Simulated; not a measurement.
# Trial structures of FeGe: starts and ends

All numbers below come from an electronic-structure code, DFT PBE, scalar-relativistic, plane waves, PAW. Settings: cutoff 420 eV, Γ-centred meshes spaced at most about 0.3 Å⁻¹, and about 0.25 Å⁻¹ or finer for metals (2π included), Gaussian smearing. Collinear spin in cells that started with moments and kept them past the coarse steps, no spin elsewhere.

Each guess was relaxed in cell and atoms at zero pressure, within the symmetry of its start. All energies are static (0 K, no zero-point motion). Coordination counts Ge atoms around Fe (those within 1.25 times the shortest such distance or 1.15 times the sum of covalent radii).

```
guess                   made from  start group  V start (Å³/atom)           end group  V end (Å³/atom)  coordination at the end  gap on mesh (eV)  largest moment (μB)  E over the lowest end (meV/atom)
    1                     WN type        Fm-3m               12.4   Fm-3m (rock salt)             15.1                     Fe 6                 0                  2.2                               500
    2  a cell as deposited in COD        P2_13               12.9  P2_13 (FeSi (B20))             12.7                     Fe 7                 0                  1.2                                32
    3    a Materials Project cell       P6/mmm               14.8       P6/mmm (CoSn)             14.4                     Fe 6                 0                  1.5                                 0
    4                     WC type        P-6m2               12.4                   ?                ?                        ?                 ?                    ?                                 ?
```

Guess 4 as it starts:

```
Fe Ge
1.0
     3.08620    0.00000    0.00000
    -1.54310    2.67272    0.00000
     0.00000    0.00000    3.00455
Fe Ge
1 1
Cartesian
  1.5431 0.8909 1.5023
  0.0000 0.0000 0.0000
```

**Question.** Fill in the missing row: what does this guess relax into, and where does it rank?

**Answer.** It ends in the tungsten carbide type, space group P-6m2 (No. 187), with a = 2.992 Å, c = 3.486 Å, 13.5 Å³/atom and no gap; its coordination is Fe 6, with moments up to 1.7 μB. It lies 130 meV/atom over the lowest end, above guess 2 and below guess 1. Counting Ge atoms around Fe, this end and the lowest (guess 3) both have Fe 6.

```
CELL_PARAMETERS angstrom
2.99150 0.00000 0.00000
-1.49575 2.59072 0.00000
0.00000 0.00000 3.48614
ATOMIC_POSITIONS crystal
Fe 0.66667 0.33333 0.50000
Ge 0.00000 0.00000 0.00000
```

The zero of energy is the elements' standard structures at the same level; no fitted shifts are applied.

**Question.** Is the lowest end bound against the elements?

**Answer.** Yes: its formation energy is −0.12 eV/atom. A negative formation energy is needed for stability but isn't enough: competing phases decide.

The magnetic state reached may not be the lowest. Cells relaxed within their symmetry can be saddle points. Some structure types and database cells were kept out of the candidates from the start, so a known form may be missing.

Run times: 4 of the runs behind this (PBE cell relaxation; inputs of 2 to 8 atoms) needed 2.1 to 18 min of wall time each, on one thread of Intel Xeon at 2.5 GHz (Skylake/Cascade Lake). Launch command: `dft run input.yaml --threads 1 --pin off --max-ram 2560MiB --backend cpu --events-out ev --progress --plain --runs-dir out`. The hosts were shared, so the times are rough. The program was a development build.
